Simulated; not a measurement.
Input file:

```yaml
crystal:
  lattice:
    - [3.9762223323, 0.0, 0.0]
    - [-1.9881111661, 3.4435095509, 0.0]
    - [0.0, 0.0, 5.4048426902]
  atoms:
    - { symbol: Ta, position: [0.0, 0.0, 0.0] }
    - { symbol: Se, position: [0.3333333333, 0.6666666667, 0.25] }
    - { symbol: Se, position: [0.6666666667, 0.3333333333, 0.75] }
basis:
  ecutwfc: 420
kpoints:
  mp_grid: { grid: [12, 12, 8] }
hamiltonian:
  xc: pbesol
scf:
  occupations: { method: gaussian, width: 0.1 }
output:
  forces: true
  stress: true
  eigenvalues: true
  populations: true
```

It can be run as
```bash
dft run input.yaml --threads 1 --pin off --backend cpu --events-out ev --progress --plain --runs-dir out  # memory cap (--max-ram) not shown
```

Level of theory: DFT PBEsol, scalar-relativistic, plane waves, PAW.

Abridged output (iterations and final results):

```
SCF iter   1: F=—  HF=-20656.148237 eV  |F-HF|=—  |Δ(HF+E_count)|=         —  Δρ=3.95e-3  dr2=7.18e-3  ethr=1.77e-3  ⟨swp⟩=5.6  Hψ=14619  notcnv=0
SCF iter   2: F=—  HF=-20656.148344 eV  |F-HF|=—  |Δ(HF+E_count)|=   1.06e-4  Δρ=1.09e-3  dr2=1.71e-3  ethr=1.60e-5  ⟨swp⟩=2.0  Hψ=7441  notcnv=0
SCF iter   3: F=—  HF=-20656.147995 eV  |F-HF|=—  |Δ(HF+E_count)|=   3.48e-4  Δρ=4.89e-4  dr2=2.35e-4  ethr=3.80e-6  ⟨swp⟩=2.0  Hψ=6361  notcnv=0
SCF iter   4: F=—  HF=-20656.147917 eV  |F-HF|=—  |Δ(HF+E_count)|=   7.76e-5  Δρ=2.83e-4  dr2=1.18e-4  ethr=5.22e-7  ⟨swp⟩=2.0  Hψ=6362  notcnv=0
SCF iter   5: F=—  HF=-20656.147904 eV  |F-HF|=—  |Δ(HF+E_count)|=   1.36e-5  Δρ=1.31e-4  dr2=3.00e-5  ethr=2.62e-7  ⟨swp⟩=1.9  Hψ=4088  notcnv=0
SCF iter   6: F=—  HF=-20656.147911 eV  |F-HF|=—  |Δ(HF+E_count)|=   7.23e-6  Δρ=4.91e-5  dr2=3.26e-6  ethr=6.67e-8  ⟨swp⟩=2.0  Hψ=4429  notcnv=0
SCF iter   7: F=—  HF=-20656.147911 eV  |F-HF|=—  |Δ(HF+E_count)|=   5.41e-7  Δρ=1.13e-5  dr2=1.02e-7  ethr=7.24e-9  ⟨swp⟩=2.1  Hψ=4803  notcnv=0
SCF iter   8: F=-20656.147911 eV  HF=-20656.147911 eV  |F-HF|=8.91e-10  |Δ(HF+E_count)|=   1.81e-8  Δρ=1.47e-6  dr2=2.11e-9  ethr=2.22e-10  ⟨swp⟩=4.0  Hψ=11244  notcnv=0
SCF 1 converged in 8 iterations: F = -20656.147911 eV  dr2 = 2.11e-9
SCF converged after 8 iterations
Free energy (F): -20656.147911 eV
Harris-Foulkes:  -20656.147911 eV  (|F-HF|=8.91e-10)
Internal energy: -20656.121017 eV  (E = F + TS)
E sigma→0 (E₀):  -20656.134464 eV
Entropy (-TS):   -0.026893 eV (-8.964 meV/atom)
Fermi energy:    9.975023 eV
--- Per-component energies (eV) ---
  E_band       = -953.758220
  E_kinetic    = 597.500244
  E_local      = -5786.116561  (includes V_loc(G=0)·N_el)
  E_nonlocal   = -1169.070857
  E_hartree    = 2739.741877
  E_xc         = -421.074041
  E_vxc        = -396.665561  (∫ρ·V_xc dr)
  E_paw        = -12007.597490  (= ΣΔE_a)
  E_vpaw       = 321.111962  (= ΣTr[D̂ρ^β])
  E_aug_tail   = -0.001043  (compensation charges beyond the density's cutoff)
  E_ewald      = -4611.733693
  E_core_change = 2.230547  (= ΣΔE_core)
  E_smearing   = -0.026893  (= −TS)
--- Forces (eV/Å), atoms counted from 1 ---
  atom   1  Ta     0.00000000     0.00000000     0.00000000
  atom   2  Se     0.00000000     0.00000000     0.35407462
  atom   3  Se     0.00000000     0.00000000    -0.35407462
--- Stress (GPa, compression-positive) ---
      -12.839333       0.000000       0.000000
        0.000000     -12.839333       0.000000
        0.000000       0.000000       3.211773
  P = ⅓ Tr σ = -7.4890 GPa (-74.890 kbar)
--- Band table (eV; the first three rows and the last of 131) ---
  k-point 0: bands = ["-59.2943", "-37.8179", "-37.8179", "-37.8175", "-37.8175", "-37.8037", "-37.8037", "-37.8024", "-37.8024", "-37.7950", "-37.7948", "-25.7384", "-25.7384", "-25.6530", "-4.3827", "-2.4156", "4.3784", "5.7000", "5.7000", "8.9671", "8.9671", "9.7386", "9.7386", "10.0346", "10.6098", "13.5178", "13.5178"]
  k-point 1: bands = ["-59.2943", "-37.8179", "-37.8179", "-37.8174", "-37.8174", "-37.8037", "-37.8037", "-37.8024", "-37.8024", "-37.7950", "-37.7948", "-25.7384", "-25.7384", "-25.6530", "-4.3385", "-2.5004", "4.5409", "5.7140", "5.7140", "8.9137", "8.9137", "9.6442", "9.7288", "9.7288", "10.6172", "13.6223", "13.6223"]
  k-point 2: bands = ["-59.2943", "-37.8180", "-37.8180", "-37.8173", "-37.8173", "-37.8035", "-37.8035", "-37.8025", "-37.8025", "-37.7950", "-37.7948", "-25.7384", "-25.7384", "-25.6531", "-4.2150", "-2.7175", "4.9887", "5.7490", "5.7490", "8.7918", "8.7918", "8.8122", "9.6999", "9.6999", "10.6139", "13.8951", "13.8951"]
  k-point 130: bands = ["-59.2933", "-37.8176", "-37.8173", "-37.8173", "-37.8169", "-37.8032", "-37.8032", "-37.8031", "-37.8028", "-37.7946", "-37.7946", "-25.7718", "-25.7718", "-25.6430", "-2.9471", "-2.9471", "5.0526", "5.0526", "5.0595", "6.6838", "7.6480", "7.6480", "10.2031", "10.9936", "10.9936", "13.9234", "13.9234"]
--- Löwdin populations: 3 sites ---
  site symbol q [e]
     0     Ta     12.2957
     1     Se     16.2695
     2     Se     16.2695
  spilling = 0.003672 (of n_electrons = 45.000000)
```

Self-consistency was reached.

Spin–orbit coupling is left out, which can shift energies with elements as heavy as these. The cell holds layers, and where no dispersion correction was added their binding is poorly described. Spin polarisation was left out, and a magnetic state may lie lower.

Run time: the PBEsol single point behind this (3 atoms in its input) took 18 s (wall time) on one thread (processor not recorded). The program was a development build.
